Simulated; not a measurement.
Start of a relaxation, SiH4 put at a hollow Ti-Ti-Ti site (Ti, Fm-3m (No. 225), (1 1 1) face):

```yaml
crystal:
  lattice:
    - [5.71028, 0.00000, 0.00000]
    - [-2.85514, 4.94525, 0.00000]
    - [0.00000, 0.00000, 27.97982]
  atoms:
    - { symbol: Ti, position: [0.33333, 0.16667, 0.30379] }
    - { symbol: Ti, position: [0.33333, 0.66667, 0.30379] }
    - { symbol: Ti, position: [0.83333, 0.16667, 0.30379] }
    - { symbol: Ti, position: [0.83333, 0.66667, 0.30379] }
    - { symbol: Ti, position: [0.66667, 0.33333, 0.38711] }
    - { symbol: Ti, position: [0.66667, 0.83333, 0.38711] }
    - { symbol: Ti, position: [0.16667, 0.33333, 0.38711] }
    - { symbol: Ti, position: [0.16667, 0.83333, 0.38711] }
    - { symbol: Ti, position: [0.00000, 0.50000, 0.47189] }
    - { symbol: Ti, position: [0.00000, 0.00000, 0.47189] }
    - { symbol: Ti, position: [0.50000, 0.50000, 0.47189] }
    - { symbol: Ti, position: [0.50000, 0.00000, 0.47189] }
    - { symbol: Ti, position: [0.33333, 0.66667, 0.55127] }
    - { symbol: Ti, position: [0.33333, 0.16667, 0.55127] }
    - { symbol: Ti, position: [0.83333, 0.66667, 0.55127] }
    - { symbol: Ti, position: [0.83333, 0.16667, 0.55127] }
    - { symbol: H, position: [0.00000, 0.00000, 0.63276] }
    - { symbol: Si, position: [0.00000, 0.00000, 0.68565] }
    - { symbol: H, position: [0.28120, 0.13718, 0.70374] }
    - { symbol: H, position: [0.86282, 0.14403, 0.70374] }
    - { symbol: H, position: [0.85597, 0.71880, 0.70374] }
```

All numbers below come from DFT PBE+D3(BJ), scalar-relativistic, plane waves, PAW. Cutoff 420 eV; k points 6×6×1 on the computed 21-atom cell (Γ-centred); Gaussian smearing, width 0.10 eV; no spin polarisation. The cell repeats along c with a dipole correction in the vacuum.

Atoms 1, 2, 3, 4, 5, 6, 7, 8 (counted from 1) are held. The cell is fixed. Force threshold 0.03 eV/Å.

Q: Where does it end?

A: The energy falls by 0.834 eV in 13 steps, to:

```
CELL_PARAMETERS angstrom
5.71028 0.00000 0.00000
-2.85514 4.94525 0.00000
0.00000 0.00000 27.97982
ATOMIC_POSITIONS crystal
Ti 0.33333 0.16667 0.30379
Ti 0.33333 0.66667 0.30379
Ti 0.83333 0.16667 0.30379
Ti 0.83333 0.66667 0.30379
Ti 0.66667 0.33333 0.38711
Ti 0.66667 0.83333 0.38711
Ti 0.16667 0.33333 0.38711
Ti 0.16667 0.83333 0.38711
Ti 0.99862 0.49926 0.47112
Ti 0.00000 0.00000 0.47295
Ti 0.50074 0.49937 0.47112
Ti 0.50063 0.00138 0.47112
Ti 0.33333 0.66667 0.55079
Ti 0.35000 0.17507 0.55239
Ti 0.82507 0.65000 0.55239
Ti 0.82493 0.17493 0.55239
H 0.00000 0.00000 0.57289
Si 0.00000 0.00000 0.63277
H 0.29601 0.14812 0.64566
H 0.85188 0.14789 0.64566
H 0.85211 0.70399 0.64566
```

The end is the local minimum or symmetric point that this start leads to. The slab is only 7.0 Å thick, so the energy isn't converged with thickness.

The reference crystal is the fcc form of Ti, which isn't its usual structure.

Wall time of the runs: PBE+D3(BJ) cell relaxation, 2.9 s on 4 threads of Intel Xeon at 2.7 GHz; PBE+D3(BJ) relaxation (2 runs, 16 to 21 atoms), 21 s to 1.8 min each on 4 threads of AMD EPYC 9R45 (Zen 5). Launch command: `dft run input.yaml --threads 4 --pin off --max-ram 10240MiB --backend cpu --events-out ev --progress --plain --runs-dir out`. Each time covers all that its run computed. The hosts were shared with other jobs. The program was a development build.
